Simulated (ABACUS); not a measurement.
# AgI (Iodargyrite) (P6_3mc) in ABACUS: single point with PBE

Aim: the single point of AgI (Iodargyrite) with PBE.

All numbers are computed with ABACUS 3.10.1; they aren't measurements. Logs are shortened: lines on timing, memory, paths and dates and some standing lists are left out, and cuts for length are marked.

### 1 The structure

It takes space group P6_3mc (No. 186, hexagonal). The conventional cell has a = 4.590 Å, b = 4.590 Å, c = 7.520 Å, α = 90.00°, β = 90.00°, γ = 120.00°. Around I (site symmetry 3m) lie 4 Ag at 2.78 to 2.82 Å. Around Ag (site symmetry 3m) lie 4 I at 2.78 to 2.82 Å.

### 2 Single point, PBE

INPUT

```
INPUT_PARAMETERS
suffix              AgI
calculation         scf
basis_type          pw
pseudo_dir          ./
latname             hexagonal
symmetry            1
dft_functional      pbe
ecutwfc             113
pseudo_rcut         7
nspin               1
nbands              59
ks_solver           dav
smearing_method     fd
smearing_sigma      0.00367493
scf_thr             1e-08
scf_nmax            100
mixing_type         broyden
mixing_beta         0.7
cal_force           1
cal_stress          1
out_chg             1
out_pot             2
out_elf             1
```

STRU

```
ATOMIC_SPECIES
I 126.9045 I.upf
Ag 107.8682 Ag.upf

LATTICE_CONSTANT
8.6738429120

LATTICE_PARAMETERS
1.6383442266

ATOMIC_POSITIONS
Direct

I
0.0
2
0.3333333333 0.6666666667 0.5000000000 1 1 1
0.6666666667 0.3333333333 0.0000000000 1 1 1

Ag
0.0
2
0.3333333333 0.6666666667 0.1300000000 1 1 1
0.6666666667 0.3333333333 0.6300000000 1 1 1
```

KPT

```
K_POINTS
0
Gamma
6 6 3 0 0 0
```

Potentials or basis: PseudoDojo NC SR 0.5 PBE stringent, plane waves.

Started as:

```sh
$ OMP_NUM_THREADS=1 mpirun -np 4 abacus > log
```

running log:

```text
ABACUS v3.10.1

               Atomic-orbital Based Ab-initio Computation at UStc

 ------------------------------------------------------------------------------------

 READING GENERAL INFORMATION
                           global_out_dir = OUT.AgI/
                           global_in_card = INPUT
                               pseudo_dir = ./
                              orbital_dir =
                                    DSIZE = 4
                                    GSIZE = 1

 READING UNITCELL INFORMATION
                                    ntype = 2
                  lattice constant (Bohr) = 8.67384
              lattice constant (Angstrom) = 4.59

 READING ATOM TYPE 1
                               atom label = I
                      L=0, number of zeta = 1
                      L=1, number of zeta = 1
                      L=2, number of zeta = 1
             number of atom for this type = 2

 READING ATOM TYPE 2
                               atom label = Ag
                      L=0, number of zeta = 1
                      L=1, number of zeta = 1
                      L=2, number of zeta = 1
             number of atom for this type = 2

                        TOTAL ATOM NUMBER = 4
DIRECT COORDINATES
    atom                   x                   y                   z     mag                  vx                  vy                  vz
taud_I1            0.3333333333        0.6666666667        0.5000000000  0.0000        0.0000000000        0.0000000000        0.0000000000
taud_I2            0.6666666667        0.3333333333        0.0000000000  0.0000        0.0000000000        0.0000000000        0.0000000000
taud_Ag1            0.3333333333        0.6666666667        0.1300000000  0.0000        0.0000000000        0.0000000000        0.0000000000
taud_Ag2            0.6666666667        0.3333333333        0.6300000000  0.0000        0.0000000000        0.0000000000        0.0000000000

                          Volume (Bohr^3) = 925.914
                             Volume (A^3) = 137.206

 Lattice vectors: (Cartesian coordinate: in unit of a_0)
                   +1                  +0                  +0
                 -0.5           +0.866025                  +0
                   +0                  +0            +1.63834
 Reciprocal vectors: (Cartesian coordinate: in unit of 2 pi/a_0)
                   +1            +0.57735                  -0
                   -0             +1.1547                  -0
                   +0                  -0           +0.610372
 The esolver type has been set to : ksdft_pw

                PAO radial cut off (Bohr) = 7

 Read in pseudopotential file is I.upf
                     pseudopotential type = NC
          exchange-correlation functional = PBE
                 nonlocal core correction = 1
                        valence electrons = 25
                                     lmax = 3
                           number of zeta = 5
[... 206 lines left out ...]
       max mesh points in Pseudopotential = 701
     dq(describe PAO in reciprocal space) = 0.01
                                    max q = 1280

 number of pseudo atomic orbitals for I is 5
WARNING: norm of atomic wavefunction # 4 of atomic type I is 0.999992, renormalized
WARNING: norm of atomic wavefunction # 5 of atomic type I is 0.999409, renormalized

 number of pseudo atomic orbitals for Ag is 4
WARNING: norm of atomic wavefunction # 3 of atomic type Ag is 0.999964, renormalized
WARNING: norm of atomic wavefunction # 4 of atomic type Ag is 0.994037, renormalized

 -------------------------------------------
 SELF-CONSISTENT
 -------------------------------------------
                                 init_chg = atomic

 PW ALGORITHM --------------- ION=   1  ELEC=   1--------------------------------

 Notice: Threshold on eigenvalues was too large.
 hsover_error=0.88 > DRHO=0.0568629
 Origin diag ethr = 0.01
 New diag ethr = 6.46169e-05

 Density error is 0.0599765738841
                          Error Threshold = 6.46168994232e-05
----------------------------------------------------------
     Energy           Rydberg                 eV
----------------------------------------------------------
 E_KohnSham     -1871.1008942044     -25457.6336940754
 E_Harris       -1874.8751888053     -25508.9856065778
 E_Fermi        0.6101470314         8.3014762454
----------------------------------------------------------
[... 63 lines left out ...]
 Density error is 7.40985764152e-09
                          Error Threshold = 1.7572720635e-10
----------------------------------------------------------
     Energy           Rydberg                 eV
----------------------------------------------------------
 E_KohnSham     -1871.1253339936     -25457.9662144660
 E_KS(sigma->0) -1871.1253339917     -25457.9662144407
 E_Harris       -1871.1255437165     -25457.9690678923
 E_band         -261.3736691895      -3556.1712081442
 E_one_elec     -1462.8735226514     -19903.4153613907
 E_Hartree      702.4077192353       9556.7473007843
 E_xc           -251.4605549281      -3421.2963692642
 E_Ewald        -859.1989756457      -11690.0017845448
 E_entropy(-TS) -0.0000000037        -0.0000000506
 E_descf        0.0000000000         0.0000000000
 E_exx          0.0000000000         0.0000000000
 E_Fermi        0.6028029396         8.2015547498
----------------------------------------------------------

 charge density convergence is achieved
 final etot is -25457.966214 eV
 EFERMI = 8.2015547498 eV
The vacuum level is 11.259176415 eV

 STATE ENERGY(eV) AND OCCUPATIONS    NSPIN == 1
 1/14 kpoint (Cartesian) = 0.0000 0.0000 0.0000 (4698 pws)
       1       -167.634      0.0185185
       2       -167.634      0.0185185
       3       -114.616      0.0185185
       4       -114.616      0.0185185
       5       -114.610      0.0185185
       6       -114.610      0.0185185
[... 356 lines left out ...]
      58        18.9143        0.00000
      59        19.3490        0.00000

[... levels at 8 further k points ...]

------------------------------------------------------------------------------------------
 TOTAL-FORCE (eV/Angstrom)
------------------------------------------------------------------------------------------
                        I1         0.0000000000         0.0000000000         0.0818567557
                        I2         0.0000000000         0.0000000000         0.0818567557
                       Ag1         0.0000000000         0.0000000000        -0.0818567557
                       Ag2         0.0000000000         0.0000000000        -0.0818567557
------------------------------------------------------------------------------------------

----------------------------------------------------------------
 TOTAL-STRESS (KBAR)
----------------------------------------------------------------
        15.8424054316         0.0000000000        -0.0000000000
         0.0000000000        15.8424054316         0.0000000000
         0.0000000000         0.0000000000        22.0527794962
----------------------------------------------------------------
 TOTAL-PRESSURE: 17.912530 KBAR

 --------------------------------------------
 !FINAL_ETOT_IS -25457.9662144660032936 eV
 --------------------------------------------
```

Run time: 58 s. Hardware: 4 MPI ranks of Intel Xeon 6975P-C (Granite Rapids), shared host; peak memory 0.88 GiB.

Results:

```yaml
Free_energy: -25457.9662 eV
Pressure: 1.8 GPa
Largest_force: 0.082 eV/Å
Band_gap_on_the_k_mesh: 1.38 eV, direct
```

Forces on the atoms (eV/Å):
```
I    0.000  0.000  0.082
I    0.000  0.000  0.082
Ag   0.000  0.000 -0.082
Ag   0.000  0.000 -0.082
```

Stress tensor (GPa, compression positive):
```
1.58 0.00 0.00
0.00 1.58 0.00
0.00 0.00 2.21
```

Levels at points of the mesh, in eV from the valence-band top:
| k point | band 40 | band 41 | band 42 | band 43 | band 44 | band 45 | band 46 | band 47 | band 48 | band 49 |
| --- | --- | --- | --- | --- | --- | --- | --- | --- | --- | --- |
| (0.00, 0.00, 0.00) | -0.75 | -0.75 | -0.03 | 0.00 | 0.00 | 1.38 | 2.70 | 5.79 | 5.79 | 5.93 |
| (0.50, 0.50, 0.00) | -2.56 | -2.18 | -1.79 | -1.03 | -0.67 | 3.35 | 3.62 | 4.82 | 5.90 | 6.21 |

Caveat: spin-orbit coupling is left out, which moves the levels of the heavy elements. Expect the measured gap to be larger: semilocal functionals such as PBE lack the derivative discontinuity.
